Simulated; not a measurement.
**AlN: Bi on an Al site**

Level of theory: PBE, no spin polarisation, scalar-relativistic; plane waves to 420 eV (PAW set soft_2), k-mesh 2×2×2 shifted by half a step.

The relaxed host crystal (Kohn–Sham gap 4.03 eV):

```yaml
crystal:
  lattice:
    - [3.13020, 0.00000, 0.00000]
    - [-1.56510, 2.71084, 0.00000]
    - [0.00000, 0.00000, 5.01802]
  atoms:
    - { symbol: Al, position: [0.66667, 0.33333, 0.49923] }
    - { symbol: Al, position: [0.33333, 0.66667, 0.99923] }
    - { symbol: N, position: [0.66667, 0.33333, 0.88077] }
    - { symbol: N, position: [0.33333, 0.66667, 0.38077] }
```

Supercell of 36 atoms, rows of the matrix [[-2,-1,1],[1,-1,1],[1,2,1]] times the cell vectors; Bi on an Al site at (0.667, 0.333, 0.499) in fractions of the cell above. Atoms are relaxed at the host's cell.

Distances from the Bi atom (Å), by shell of the perfect crystal:

```csv
shell,perfect crystal,"relaxed, charge 0"
4 N,1.91,2.27 (2.24 to 2.36)
6 Al,3.09,3.20 (3.15 to 3.24)
1 N,3.10,3.17
6 Al,3.13,3.16
```

| charge | gap of the cell on the mesh (eV) | carriers |
| --- | --- | --- |
| 0 | 2.23 | none in the bands |

On this mesh the host's own supercell has a gap of 5.22 eV.

Formation energy of the neutral defect: 7.27 eV, taking atoms from and to the elements' standard states (no corrections for gases), so it belongs to those chemical potentials alone.

Relaxed cell at charge 0:

```
AlN Bi_Al charge 0
1.0
    -4.6953   -2.7108    5.0180
     4.6953   -2.7108    5.0180
     0.0000    5.4217    5.0180
Bi Al N
1 17 18
Direct
  0.6155 0.6155 0.2821
  0.6110 0.2740 0.6142
  0.2740 0.9475 0.2777
  0.9475 0.2740 0.2777
  0.2740 0.6110 0.6142
  0.6110 0.9475 0.9407
  0.2759 0.2759 0.9426
  0.9380 0.9380 0.6047
  0.9475 0.6110 0.9407
  0.8990 0.5577 0.5657
  0.8870 0.2189 0.8855
  0.5577 0.8990 0.5657
  0.2189 0.2189 0.5537
  0.5530 0.5530 0.8771
  0.8990 0.8990 0.2244
  0.5530 0.2104 0.2197
  0.2189 0.8870 0.8855
  0.2104 0.5530 0.2197
  0.7721 0.7721 0.4388
  0.7393 0.4037 0.7328
  0.4037 0.0661 0.4060
  0.0661 0.4037 0.4060
  0.4037 0.7393 0.7328
  0.7393 0.0661 0.0704
  0.4046 0.4046 0.0713
  0.0694 0.0694 0.7361
  0.0661 0.7393 0.0704
  0.6895 0.3053 0.3561
  0.6812 0.0238 0.6904
  0.3053 0.6895 0.3561
  0.0238 0.0238 0.3478
  0.3487 0.3487 0.6804
  0.6895 0.6895 0.9720
  0.3487 0.0137 0.0154
  0.0238 0.6812 0.6904
  0.0137 0.3487 0.0154
```

Caveats: semilocal functionals make gaps too small, which shifts levels too; small supercell, so energies and levels can be off by tenths of an eV; the atoms kept the symmetry of the start, so a distorted state could lie lower.

Bismuth replaces aluminium as an isovalent trivalent ion, which fits the absence of carriers in the neutral cell, but it is far too large for the site. The nearest nitrogens are pushed out from 1.91 Å to 2.24 to 2.36 Å, while the shells beyond move much less. The longest of these contacts lies along the c axis, which suggests some stereochemical activity of the Bi 6s lone pair. This misfit, together with the exchange of strong, polar Al–N bonds for weaker Bi–N ones, probably accounts for most of the 7.27 eV formation energy.

The fall in the mesh gap from 5.22 to 2.23 eV points to Bi-induced states inside the host gap. Likely candidates are a filled Bi 6s–N 2p antibonding level above the valence band and empty Bi 6p states below the conduction band, though the gap alone cannot apportion the narrowing between them. If the empty states are indeed 6p, spin-orbit coupling should split them and narrow the gap further.

Timing: 4 of the runs behind this (inputs of 4 to 36 atoms) took 0.87 to 20 s of wall time each, on 8 threads of Arm Neoverse V1. Of these: PBE single point (36 atoms), 1.3 s; PBE cell relaxation (4 atoms), 1.6 s; PBE relaxation (36 atoms), 20 s. Launch command: `dft run input.yaml --threads 8 --pin off --max-ram 16384MiB --backend cpu --events-out ev --progress --plain --runs-dir out`. This isn't a like-for-like benchmark. The machines were shared with other jobs. The program was a development build.
